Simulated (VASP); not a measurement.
# TaN (P-62m) in VASP: notebook

The runs below take TaN through electron localisation function, atomic charges, single point, with PBE, LDA, r2SCAN.

All numbers are computed with VASP 6.6.1; they aren't measurements. Logs are shortened: lines on timing, memory, paths and dates and some standing lists are left out, and cuts for length are marked.

### Step 1. The crystal as given

Symmetry: P-62m, No. 189, hexagonal system. The conventional cell has a = 5.196 Å, b = 5.196 Å, c = 2.911 Å, α = 90.00°, β = 90.00°, γ = 120.00°. Ta (site symmetry -62m) is surrounded by 3 N at 2.04 Å. Around Ta (site symmetry -6) lie 6 N at 2.16 Å. N (site symmetry m2m) is surrounded by 5 Ta at 2.04 to 2.16 Å.

### Step 2. Electron localisation function, PBE

Input file INCAR:

```
SYSTEM = TaN
PREC = Accurate
ENCUT = 520
EDIFF = 1E-6
ISMEAR = 0
SIGMA = 0.02
LREAL = .FALSE.
LASPH = .TRUE.
NELM = 80
ALGO = Normal
ISIF = 2
LWAVE = .FALSE.
LCHARG = .TRUE.
GGA = PE
LELF = .TRUE.
```

Input file KPOINTS:

```
Automatic mesh
0
G
  6 6 9
  0 0 0
```

Input file POSCAR:

```
TaN
1.0
    5.1960000000      0.0000000000      0.0000000000
   -2.5980000000      4.4998679981      0.0000000000
    0.0000000000      0.0000000000      2.9110000000
Ta N
3 3
Direct
    0.0000000000      0.0000000000      0.0000000000
    0.6666666667      0.3333333333      0.5000000000
    0.3333333333      0.6666666667      0.5000000000
    0.0000000000      0.3928500000      0.0000000000
    0.6071500000      0.6071500000      0.0000000000
    0.3928500000      0.0000000000      0.0000000000
```

Potentials or basis: VASP PAW PBE potentials, release 64 (Ta_pv, N).

Launch:

```console
$ cat potpaw_PBE.64/Ta_pv/POTCAR potpaw_PBE.64/N/POTCAR > POTCAR
$ mpirun -np 1 vasp_std > vasp.out
```

OUTCAR:

```text
SYSTEM = TaN
   PREC = Accurate
   ENCUT = 520
   EDIFF = 1E-6
   ISMEAR = 0
   LREAL = .FALSE.
   LASPH = .TRUE.
   NELM = 80
   ISIF = 2
   GGA = PE

 ion  position               nearest neighbor table
   1  0.000  0.000  0.000-   6 2.04   5 2.04   4 2.04   3 3.33   2 3.33   2 3.33   3 3.33   2 3.33
                             2 3.33   3 3.33   3 3.33   2 3.33   2 3.33   3 3.33   3 3.33
   2  0.667  0.333  0.500-   4 2.16   4 2.16   6 2.16   6 2.16   5 2.16   5 2.16   3 3.00   3 3.00
                             3 3.00   1 3.33   1 3.33   1 3.33   1 3.33   1 3.33   1 3.33
   3  0.333  0.667  0.500-   6 2.16   6 2.16   4 2.16   4 2.16   5 2.16   5 2.16   2 3.00   2 3.00
                             2 3.00   1 3.33   1 3.33   1 3.33   1 3.33   1 3.33   1 3.33
   4  0.000  0.393  0.000-   1 2.04   2 2.16   2 2.16   3 2.16   3 2.16
   5  0.607  0.607  0.000-   1 2.04   3 2.16   3 2.16   2 2.16   2 2.16
   6  0.393  0.000  0.000-   1 2.04   3 2.16   3 2.16   2 2.16   2 2.16

  LATTYP: Found a hexagonal cell.
 ALAT       =     5.1960000000
 C/A-ratio  =     0.5602386451

  Lattice vectors:

 A1 = (   5.1960000000,   0.0000000000,   0.0000000000)
 A2 = (  -2.5980000000,   4.4998679981,   0.0000000000)
 A3 = (   0.0000000000,   0.0000000000,   2.9110000000)

Analysis of symmetry for initial positions (statically):
=====================================================================
 Subroutine PRICEL returns:
 Original cell was already a primitive cell.

 Routine SETGRP: Setting up the symmetry group for a
 hexagonal supercell.

 Subroutine GETGRP returns: Found 12 space group operations
 (whereof 12 operations were pure point group operations)
 out of a pool of 24 trial point group operations.

The static configuration has the point symmetry D_3h.

Analysis of symmetry for dynamics (positions and initial velocities):
=====================================================================
 Subroutine PRICEL returns:
 Original cell was already a primitive cell.

 Routine SETGRP: Setting up the symmetry group for a
 hexagonal supercell.

 Subroutine GETGRP returns: Found 12 space group operations
 (whereof 12 operations were pure point group operations)
 out of a pool of 24 trial point group operations.

The dynamic configuration has the point symmetry D_3h.

 Subroutine INISYM returns: Found 12 space group operations
 (whereof 12 operations are pure point group operations),
 and found     1 'primitive' translations

----------------------------------------------------------------------------------------

                                     Primitive cell

  volume of cell :      68.0630

  direct lattice vectors                    reciprocal lattice vectors
     5.196000000  0.000000000  0.000000000     0.192455735  0.111114371  0.000000000
    -2.598000000  4.499867998  0.000000000     0.000000000  0.222228741  0.000000000
     0.000000000  0.000000000  2.911000000     0.000000000  0.000000000  0.343524562

  length of vectors
     5.196000000  5.196000000  2.911000000     0.222228741  0.222228741  0.343524562

  position of ions in fractional coordinates (direct lattice)
     0.000000000  0.000000000  0.000000000
     0.666666667  0.333333333  0.500000000
     0.333333333  0.666666667  0.500000000
     0.000000000  0.392850000  0.000000000
     0.607150000  0.607150000  0.000000000
     0.392850000  0.000000000  0.000000000

  ion indices of the primitive-cell ions
   primitive index   ion index
                 1           1
                 2           2
                 3           3
                 4           4
                 5           5
                 6           6

----------------------------------------------------------------------------------------

 KPOINTS: Automatic mesh

Automatic generation of k-mesh.
 Grid dimensions read from file:
 generate k-points for:    6    6    9

 Generating k-lattice:

  Cartesian coordinates                     Fractional coordinates (reciprocal lattice)
     0.032075956  0.018519062  0.000000000     0.166666667  0.000000000  0.000000000
     0.000000000  0.037038124  0.000000000     0.000000000  0.166666667  0.000000000
     0.000000000  0.000000000  0.038169396     0.000000000  0.000000000  0.111111111

  Length of vectors
     0.037038124  0.037038124  0.038169396

  Shift w.r.t. Gamma in fractional coordinates (k-lattice)
     0.000000000  0.000000000  0.000000000

 Subroutine IBZKPT returns following result:
 ===========================================

 Found     35 irreducible k-points:

 Following reciprocal coordinates:
            Coordinates               Weight
  0.000000  0.000000  0.000000      1.000000
  0.166667  0.000000  0.000000      6.000000
  0.333333  0.000000  0.000000      6.000000
  0.500000  0.000000  0.000000      3.000000
  0.166667  0.166667  0.000000      6.000000
  0.333333  0.166667  0.000000     12.000000
[... 16 lines left out ...]
  0.166667  0.000000  0.333333     12.000000
[... 74 lines left out ...]
 fundamental gap:      0.0220545582
 Fermi energy:         8.3148843222

 k-point     1 :       0.0000    0.0000    0.0000
  band No.  band energies     occupation
      1     -27.9074      2.00000
      2     -27.9074      2.00000
      3     -27.5546      2.00000
      4     -27.5546      2.00000
      5     -27.3819      2.00000
      6     -27.2752      2.00000
[... 20 lines left out ...]
     27       8.9342      0.00000
     28      10.1825      0.00000

 k-point     2 :       0.1667    0.0000    0.0000
  band No.  band energies     occupation
      1     -27.9296      2.00000
      2     -27.8999      2.00000
      3     -27.5374      2.00000
      4     -27.5258      2.00000
      5     -27.3752      2.00000
      6     -27.2813      2.00000
[... 20 lines left out ...]
     27       9.2701      0.00000
     28       9.4442      0.00000

 k-point     3 :       0.3333    0.0000    0.0000
  band No.  band energies     occupation
      1     -27.9672      2.00000
      2     -27.8544      2.00000
      3     -27.5589      2.00000
      4     -27.4741      2.00000
      5     -27.3581      2.00000
      6     -27.2973      2.00000
[... 20 lines left out ...]
     27      10.1240      0.00000
     28      10.1506      0.00000

 k-point     4 :       0.5000    0.0000    0.0000
  band No.  band energies     occupation
      1     -27.9837      2.00000
      2     -27.8003      2.00000
      3     -27.6173      2.00000
      4     -27.4498      2.00000
      5     -27.3446      2.00000
      6     -27.3103      2.00000
[... 20 lines left out ...]
     27      10.2628      0.00000
     28      10.7809      0.00000

 k-point     5 :       0.1667    0.1667    0.0000
  band No.  band energies     occupation
      1     -27.9488      2.00000
      2     -27.8805      2.00000
      3     -27.5494      2.00000
      4     -27.4836      2.00000
      5     -27.3631      2.00000
      6     -27.2926      2.00000
[... 20 lines left out ...]
     27       9.5518      0.00000
     28       9.8477      0.00000

 k-point     6 :       0.3333    0.1667    0.0000
  band No.  band energies     occupation
      1     -27.9640      2.00000
      2     -27.8182      2.00000
      3     -27.6312      2.00000
      4     -27.4461      2.00000
      5     -27.3448      2.00000
      6     -27.3100      2.00000
[... 463 lines left out ...]
      5     -27.6402      2.00000
      6     -27.3940      2.00000
[... 20 lines left out ...]
     27       9.6376      0.00000
     28      10.2070      0.00000

 k-point    22 :       0.0000    0.0000    0.3333
  band No.  band energies     occupation
      1     -28.0262      2.00000
      2     -27.8535      2.00000
      3     -27.7971      2.00000
      4     -27.7971      2.00000
      5     -27.4317      2.00000
      6     -27.4317      2.00000
[... 20 lines left out ...]
     27      10.2251      0.00000
     28      10.5885      0.00000

 k-point    23 :       0.1667    0.0000    0.3333
  band No.  band energies     occupation
      1     -28.0218      2.00000
      2     -27.8652      2.00000
      3     -27.8087      2.00000
      4     -27.7812      2.00000
      5     -27.4434      2.00000
      6     -27.4174      2.00000
[... 20 lines left out ...]
     27      10.4756      0.00000
     28      10.5378      0.00000

 k-point    24 :       0.3333    0.0000    0.3333
  band No.  band energies     occupation
      1     -28.0072      2.00000
      2     -27.8938      2.00000
      3     -27.8299      2.00000
      4     -27.7404      2.00000
      5     -27.4833      2.00000
      6     -27.3905      2.00000
[... 20 lines left out ...]
     27      10.4813      0.00000
     28      10.6581      0.00000

 [... further k-points ...]

------------------------ aborting loop because EDIFF is reached ----------------------------------------

  FORCE on cell =-STRESS in cart. coord.  units (eV):
  Direction    XX          YY          ZZ          XY          YZ          ZX
  --------------------------------------------------------------------------------------
  -------------------------------------------------------------------------------------
  Total        2.4472138      2.4472138      2.3263382      0.0000000      0.0000000      0.0000000
  in kB       57.6064843     57.6064843     54.7611196      0.0000000      0.0000000      0.0000000
  external PRESSURE =      56.6580294 kB  Pullay stress =       0.0000000 kB

 VOLUME and BASIS-vectors are now :
 -----------------------------------------------------------------------------
  energy-cutoff  :      520.00
  volume of cell :       68.06
      direct lattice vectors                 reciprocal lattice vectors
     5.196000000  0.000000000  0.000000000     0.192455735  0.111114371  0.000000000
    -2.598000000  4.499867998  0.000000000     0.000000000  0.222228741  0.000000000
     0.000000000  0.000000000  2.911000000     0.000000000  0.000000000  0.343524562

 POSITION                                       TOTAL-FORCE (eV/Angst)
 -----------------------------------------------------------------------------------
      0.00000      0.00000      0.00000        -0.000000     -0.000000     -0.000000
      2.59800      1.49996      1.45550        -0.000000     -0.000000     -0.000000
     -0.00000      2.99991      1.45550        -0.000000     -0.000000     -0.000000
     -1.02062      1.76777      0.00000        -0.029584      0.051241      0.000000
      1.57738      2.73209      0.00000        -0.029584     -0.051241     -0.000000
      2.04125      0.00000      0.00000         0.059167     -0.000000      0.000000
 -----------------------------------------------------------------------------------
    total drift:                               -0.000002     -0.000003      0.000000

  FREE ENERGIE OF THE ION-ELECTRON SYSTEM (eV)
  ---------------------------------------------------
  free  energy   TOTEN  =       -67.4650589991 eV

  energy  without entropy=      -67.4645635096  energy(sigma->0) =      -67.46481125
```

Run time: 96 s. Hardware: 1 thread of Intel Xeon Platinum 8259CL at 2.50GHz (Skylake/Cascade Lake), shared host; peak memory 0.22 GiB.

What came out:

| Item | Value |
| --- | --- |
| Free energy | -67.4651 eV |
| Pressure | 5.7 GPa |
| Largest force | 0.059 eV/Å |
| Band gap on the k mesh | none (metal or under the smearing width) |

Forces on the atoms (eV/Å):
```
Ta   0.000  0.000  0.000
Ta   0.000  0.000  0.000
Ta   0.000  0.000  0.000
N   -0.030  0.051  0.000
N   -0.030 -0.051  0.000
N    0.059  0.000  0.000
```

Stress tensor (GPa, compression positive):
```
5.76 0.00 0.00
0.00 5.76 0.00
0.00 0.00 5.48
```

The run has no spin-orbit coupling, so splittings on Ta are missing.

### Step 3. Atomic charges, LDA

Input file INCAR:

```
SYSTEM = TaN
PREC = Accurate ; ENCUT = 520
EDIFF = 1E-6 ; ISMEAR = 0
SIGMA = 0.02 ; LREAL = .False.
LASPH = .True. ; NELM = 100
ALGO = Normal ; ISIF = 2
LWAVE = .False. ; LCHARG = .True.
GGA = CA ; LORBIT = 10
LELF = .True. ; LVHAR = .True.
```

Input file KPOINTS:

```
Automatic mesh
0
Gamma
  6 6 9
  0 0 0
```

POSCAR is that of step 2.

Potentials or basis: VASP PAW LDA potentials, release 64 (Ta_pv, N).

Launch:

```console
$ cat potpaw_LDA.64/Ta_pv/POTCAR potpaw_LDA.64/N/POTCAR > POTCAR
$ mpirun -np 1 vasp_std > vasp.out
```

Run time: 37 s. Hardware: 1 thread of AMD EPYC 9R45 (Zen 5), shared host; peak memory 0.16 GiB.

It converged, with:

```
Free energy                                           : -74.0883 eV
Pressure                                              : -8.3 GPa
Largest force                                         : 0.035 eV/Å
Band gap on the k mesh                                : none (metal or under the smearing width)
Valence electrons inside the program's atomic spheres : Ta 9.00, 8.97; N 3.76
```

Forces in eV/Å, atoms in the order of the input:
```
Ta   0.000  0.000  0.000
Ta   0.000  0.000  0.000
Ta   0.000  0.000  0.000
N    0.017 -0.030  0.000
N    0.017  0.030  0.000
N   -0.035  0.000  0.000
```

Stress tensor (GPa, compression positive):
```
 -7.38   0.00   0.00
  0.00  -7.38   0.00
  0.00   0.00 -10.19
```

Levels at points of the mesh, in eV from the Fermi level:
```csv
k point,band 21,band 22,band 23,band 24,band 25,band 26,band 27,band 28
"(0.00, 0.00, 0.00)",-4.20,-3.28,-1.90,-0.91,-0.91,0.54,0.54,1.83
"(0.50, 0.00, 0.00)",-3.87,-3.82,-2.81,-2.63,1.20,1.75,1.91,2.39
```

### Step 4. Electron localisation function, LDA

Input file INCAR:

```
PREC = Accurate ; ENCUT = 520
EDIFF = 1E-7 ; ISMEAR = 0
SIGMA = 0.02 ; LREAL = False
LASPH = True ; NELM = 60
ALGO = Normal ; ISIF = 2
LWAVE = False ; LCHARG = True
GGA = CA ; LELF = True
```

Input file KPOINTS:

```
regular mesh
0
Gamma
  6 6 9
```

POSCAR is that of step 3.

Launch:

```console
$ cat potpaw_LDA.64/Ta_pv/POTCAR potpaw_LDA.64/N/POTCAR > POTCAR
$ mpirun -np 1 vasp_std > vasp.out
```

Run time: 39 s. Hardware: 1 thread of AMD EPYC 9R45 (Zen 5), shared host; peak memory 0.16 GiB.

It converged, with:

| Item | Value |
| --- | --- |
| Free energy | -74.0883 eV |
| Pressure | -8.3 GPa |
| Largest force | 0.035 eV/Å |
| Band gap on the k mesh | none (metal or under the smearing width) |

Forces on the atoms (eV/Å):
```
Ta   0.000  0.000  0.000
Ta   0.000  0.000  0.000
Ta   0.000  0.000  0.000
N    0.017 -0.030  0.000
N    0.017  0.030  0.000
N   -0.035  0.000  0.000
```

Stress tensor (GPa, compression positive):
```
 -7.38   0.00   0.00
  0.00  -7.38   0.00
  0.00   0.00 -10.19
```

Levels at points of the mesh, in eV from the Fermi level:
```tsv
k point	band 21	band 22	band 23	band 24	band 25	band 26	band 27	band 28
(0.00, 0.00, 0.00)	-4.20	-3.28	-1.90	-0.91	-0.91	0.54	0.54	1.83
(0.50, 0.00, 0.00)	-3.87	-3.82	-2.81	-2.63	1.20	1.75	1.91	2.38
```

The run has no spin-orbit coupling, so splittings on Ta are missing.

### Step 5. Single point, r2SCAN

Input file INCAR:

```
SYSTEM = TaN
PREC     = Accurate       ! precision mode
ENCUT    = 1400           ! plane-wave cutoff, eV
EDIFF    = 1E-8           ! SCF threshold, eV
ISMEAR   = 0              ! smearing method
SIGMA    = 0.02           ! smearing width, eV
LREAL    = .False.        ! projectors in reciprocal space
LASPH    = .True.         ! aspherical terms in the spheres
NELM     = 100            ! most SCF steps
ALGO     = Normal         ! electronic algorithm
ISIF     = 2              ! what is computed and relaxed
LWAVE    = .False.        ! write WAVECAR
LCHARG   = .False.        ! write CHGCAR
METAGGA  = R2SCAN         ! meta-GGA
LMIXTAU  = .True.       
ADDGRID  = .False.
```

Input file KPOINTS:

```
Automatic mesh
0
Gamma
  5 5 8
  0 0 0
```

POSCAR is that of step 4.

Potentials or basis: VASP PAW PBE potentials, release 64 (Ta_pv, N_h).

Launch:

```console
$ cat potpaw_PBE.64/Ta_pv/POTCAR potpaw_PBE.64/N_h/POTCAR > POTCAR
$ mpirun -np 1 vasp_std > vasp.out
```

Run time: 21 min. Hardware: 1 thread of AMD EPYC 7R43 (Zen 3), shared host; peak memory 0.48 GiB.

The run converged. Its results:

* Free energy: -181.3037 eV
* Pressure: 1.7 GPa
* Largest force: 0.052 eV/Å
* Band gap on the k mesh: none (metal or under the smearing width)

Forces on the atoms (eV/Å):
```
Ta   0.000  0.000  0.000
Ta   0.000  0.000  0.000
Ta   0.000  0.000  0.000
N    0.026 -0.045  0.000
N    0.026  0.045  0.000
N   -0.052  0.000  0.000
```

Stress tensor (GPa, compression positive):
```
1.98 0.00 0.00
0.00 1.98 0.00
0.00 0.00 1.27
```

Levels at points of the mesh, in eV from the Fermi level:
| k point | band 20 | band 21 | band 22 | band 23 | band 24 | band 25 | band 26 | band 27 | band 28 |
| --- | --- | --- | --- | --- | --- | --- | --- | --- | --- |
| (0.00, 0.00, 0.00) | -5.50 | -4.82 | -3.80 | -2.21 | -1.19 | -1.19 | 0.50 | 0.50 | 1.71 |
| (0.00, 0.00, 0.50) | -5.01 | -4.84 | -3.24 | -3.24 | 1.75 | 1.79 | 1.79 | 2.20 | 2.20 |

Caveat: the PAW data sets were made with another functional, which shifts forces and pressure a little. The run has no spin-orbit coupling, so splittings on Ta are missing.

### Step 6. Single point, r2SCAN

INCAR, as its differences from that of step 5:

```diff
@@ -2,6 +2,6 @@
 PREC     = Accurate       ! precision mode
-ENCUT    = 1400           ! plane-wave cutoff, eV
-EDIFF    = 1E-8           ! SCF threshold, eV
+ENCUT    = 400            ! plane-wave cutoff, eV
+EDIFF    = 1E-6           ! SCF threshold, eV
 ISMEAR   = 0              ! smearing method
-SIGMA    = 0.02           ! smearing width, eV
+SIGMA    = 0.05           ! smearing width, eV
 LREAL    = .False.        ! projectors in reciprocal space
```

Input file KPOINTS:

```
Automatic mesh
0
Gamma
  2 2 2
  0 0 0
```

POSCAR is that of step 5.

Potentials or basis: VASP PAW PBE potentials, release 64 (Ta_pv, N_h).

Launch:

```console
$ cat potpaw_PBE.64/Ta_pv/POTCAR potpaw_PBE.64/N_h/POTCAR > POTCAR
$ mpirun -np 1 vasp_std > vasp.out
```

It took 65 s on 1 thread of AMD EPYC 7R43 (Zen 3), shared host; peak memory 0.14 GiB.

The run converged, but a check on its numbers failed (symmetry, net force, bounds or a known fault of this set-up), so they aren't taken as properties of the crystal.

Caveat: the k mesh is coarse (spacing up to 1.08 Å⁻¹), so the values aren't converged; the cutoff lies under the usual one of these potentials, so the numbers hold a large basis-set error; the pressure on the cell as given is tens of GPa; the PAW data sets were made with another functional, which shifts forces and pressure a little.

### Step 7. For comparison

An earlier run on the cell as given: functional PBE; potentials or basis VASP PAW PBE potentials, release 64 (Ta_pv, N); cutoff 520 eV; k mesh 6 × 6 × 9; occupations fermi-dirac, width 0.05 eV; no spin polarisation.

- Pressure: 5.7 GPa
- Largest force: 0.048 eV/Å
- Band gap on the k mesh: none (metal or under the smearing width)

### Step 8. Summary

| task | level | potentials or basis | k mesh | cutoff (eV) | smearing | gap on the mesh (eV) | pressure (GPa) | largest force (eV/Å) |
| --- | --- | --- | --- | --- | --- | --- | --- | --- |
| electron localisation function | PBE | VASP PAW PBE potentials, release 64 (Ta_pv, N) | 6 × 6 × 9 | 520 | gaussian 0.02 eV | none | 5.7 | 0.06 |
| atomic charges | LDA | VASP PAW LDA potentials, release 64 (Ta_pv, N) | 6 × 6 × 9 | 520 | gaussian 0.02 eV | none | -8.3 | 0.03 |
| electron localisation function | LDA | VASP PAW LDA potentials, release 64 (Ta_pv, N) | 6 × 6 × 9 | 520 | gaussian 0.02 eV | none | -8.3 | 0.03 |
| single point | r2SCAN | VASP PAW PBE potentials, release 64 (Ta_pv, N_h) | 5 × 5 × 8 | 1400 | gaussian 0.02 eV | none | 1.7 | 0.05 |
| single point | PBE | VASP PAW PBE potentials, release 64 (Ta_pv, N) | 6 × 6 × 9 | 520 | fermi-dirac 0.05 eV | none | 5.7 | 0.05 |

Alike in all rows: no spin polarisation; cell as given.

Caveats: the PAW data sets were made with another functional, which shifts forces and pressure a little (some runs).

Absolute energies hang on the potentials; compare differences alone.
